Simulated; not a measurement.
The cell is COD entry 9011682, as deposited and not checked against the literature; nothing was relaxed. The listed cell was then made from it by scaling, straining or moving an atom.

An input for AgBr: DFT, PBE, PAW with the program's default frozen-core files, scalar-relativistic.

Command: `dft run input.yaml --threads 1 --pin off --max-ram 3072MiB --backend cpu --events-out ev --progress --plain --runs-dir out` The run took 3 s on 1 thread of Intel(R) Xeon(R) Platinum 8375C CPU @ 2.90GHz (Ice Lake), with other jobs on the host, peak memory 0.4 GiB.

```yaml
crystal:
  lattice:
    - [0.0, 2.9726315, 2.88605]
    - [2.9726315, 0.0, 2.88605]
    - [2.9726315, 2.9726315, 0.0]
  atoms:
    - { symbol: Ag, position: [0.5, 0.5, 0.5] }
    - { symbol: Br, position: [0.0, 0.0, 0.0] }
kpoints:
  mp_grid: { grid: [7, 7, 7] }
scf:
  occupations: { method: fermi_dirac, width: 0.03 }
hamiltonian:
  xc: pbe
  pseudopotentials: { kind: paw }
output:
  forces: true
  stress: true
  eigenvalues: true
  efg: { contact_densities: true }
```

The results part of the log:

```
SCF 1 converged in 6 iterations: F = -10374.361370 eV  dr2 = 7.41e-10
  greatest PAW one-centre occupation: 1.000 electrons in one spin orbital (limit 2), on the Ag atom at site 0 (counted from 0), in its partial waves of l = 0
SCF converged after 6 iterations
Free energy (F): -10374.361370 eV
Harris-Foulkes:  -10374.361370 eV  (|F-HF|=2.05e-9)
Internal energy: -10374.361370 eV  (E = F + TS)
E sigma→0 (E₀):  -10374.361370 eV
Entropy (-TS):   -0.000000 eV (-0.000 meV/atom)
Fermi energy:    7.377594 eV
--- Per-component energies (eV) ---
  E_band       = -386.002716
  E_kinetic    = 660.447475
  E_local      = -3436.657438  (includes V_loc(G=0)·N_el)
  E_nonlocal   = 153.936810
  E_hartree    = 1499.878943
  E_xc         = -446.798313
  E_vxc        = -335.021979  (∫ρ·V_xc dr)
  E_paw        = -6152.205507  (= ΣΔE_a)
  E_vpaw       = -428.464722  (= ΣTr[D̂ρ^β])
  E_aug_tail   = 0.000311  (compensation charges beyond the density's cutoff)
  E_ewald      = -2652.963651
  E_smearing   = -0.000000  (= −TS)
  E_closure    = 0.000000  (closes the sum)
  Σ components = -10374.361370   (vs F -10374.361370, Δ=0.00e0)
--- Forces (eV/Å), atoms counted from 1 ---
  atom   1  Ag     0.00000000    -0.00000000     0.00000000
  atom   2  Br    -0.00000000     0.00000000     0.00000000
  max |Σ_I F_I| component: 9.94e-29 eV/Å
--- Stress (GPa, compression-positive) ---
       -0.943240       0.000000       0.000000
        0.000000      -0.943240       0.000000
        0.000000       0.000000      -0.474850
  P = ⅓ Tr σ = -0.7871 GPa (-7.871 kbar)
--- PAW observables at the nuclei: V_zz in 10²¹ V/m², potentials from the cell's mean, atoms counted from 1 ---
  atom   1  Ag V_zz =    -1.217254   η = 0.0000   by run symmetry: allowed
            electrostatic potential = -7475.113021 V   contact ρ = 948348.097022 e/Å³
  atom   2  Br V_zz =    +3.229297   η = 0.0000   by run symmetry: allowed
            electrostatic potential = -4908.906990 V   contact ρ = 293247.183193 e/Å³
--- Band table (eV; the first three rows and the last of 40) ---
  k-point 0: bands = ["-82.8756", "-46.4088", "-46.4046", "-46.4046", "-7.6375", "4.4606", "4.4606", "4.4698", "4.4863", "4.5167", "5.2390", "5.3455", "5.3455", "7.6859", "16.8966", "16.8966", "16.9964"]
  k-point 1: bands = ["-82.8756", "-46.4089", "-46.4047", "-46.4046", "-7.5743", "4.0156", "4.0913", "4.0979", "4.5131", "4.5399", "4.9276", "5.7989", "5.7993", "8.6628", "15.3631", "16.1965", "16.5003"]
  k-point 2: bands = ["-82.8756", "-46.4091", "-46.4050", "-46.4047", "-7.4256", "3.0489", "3.5371", "3.6093", "4.6270", "4.6362", "4.9309", "6.4339", "6.5175", "10.1194", "13.7997", "14.7500", "15.0886"]
  k-point 39: bands = ["-82.8755", "-46.4098", "-46.4052", "-46.4051", "-7.2302", "3.2587", "3.8203", "3.9679", "4.5255", "4.8000", "4.8622", "5.0526", "5.2910", "9.1797", "14.0461", "15.6747", "16.8499"]
```
